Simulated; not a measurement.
**Os (Osmium): a relaxation**

The task is a relaxation on Os (Osmium). The structure is shown as the input types it.

Computed with an electronic-structure code (DFT, PBEsol, PAW with the program's default frozen-core files, scalar-relativistic; relaxation of cell and atoms, unless a step's input says otherwise).

**1. The starting structure**

It takes space group P6_3/mmc (No. 194, hexagonal). Conventional cell: a = 2.734 Å, b = 2.734 Å, c = 4.320 Å, α = 90.00°, β = 90.00°, γ = 120.00°. Os (site symmetry -6m2) has 12 Os at 2.68 to 2.73 Å as nearest neighbours.

As a file:

```cif
data_structure
_symmetry_space_group_name_H-M 'P 1'
_symmetry_Int_Tables_number 1
_cell_length_a 2.7341
_cell_length_b 2.7341
_cell_length_c 4.3197
_cell_angle_alpha 90.000
_cell_angle_beta 90.000
_cell_angle_gamma 120.000
_cell_volume 27.96
loop_
_atom_site_label
_atom_site_type_symbol
_atom_site_fract_x
_atom_site_fract_y
_atom_site_fract_z
_atom_site_occupancy
Os1 Os 0.33333 0.66667 0.25000 1
Os2 Os 0.66667 0.33333 0.75000 1
```

**2. Input and run**

Input file input.yaml:

```yaml
crystal:
  lattice:
    - [2.73410000001, 0.0, 0.0]
    - [-1.36705, 2.36780005649, 0.0]
    - [0.0, 0.0, 4.3197]
  atoms:
    - { symbol: Os, position: [0.333333333333, 0.666666666667, 0.25] }
    - { symbol: Os, position: [0.666666666667, 0.333333333333, 0.75] }
kpoints:
  mp_grid: { grid: [14, 14, 8] }
scf:
  occupations: { method: gaussian, width: 1.0 }
  max_iter: 100
hamiltonian:
  xc: pbesol
  pseudopotentials: { kind: paw }
relax:
  f_tol: 0.002
  max_steps: 80
  cell: {}
output:
  forces: true
  stress: true
```

Run with:

```console
> dft run input.yaml --threads 1 --pin off --max-ram 3072MiB --backend cpu --events-out ev --progress --plain --runs-dir out
```

**Question.** How will this run end, and is anything wrong with its input?

The run converged and reported no error. That alone doesn't make the input a sound one.

The suspect setting: scf.occupations.method is gaussian; scf.occupations.width is 1.0. A smearing this wide moves electrons out of filled levels into empty ones.

Run again and compare: set scf.occupations.method to fermi_dirac and scf.occupations.width to 0.1.

Time and hardware: of two timed runs behind this (inputs of 2 atoms), the shorter took 10 s of wall time and the longer 13 s, on one thread of Arm Neoverse V2. Of these: PBEsol relaxation, 13 s. The hosts were shared with other jobs. The program was a development build.
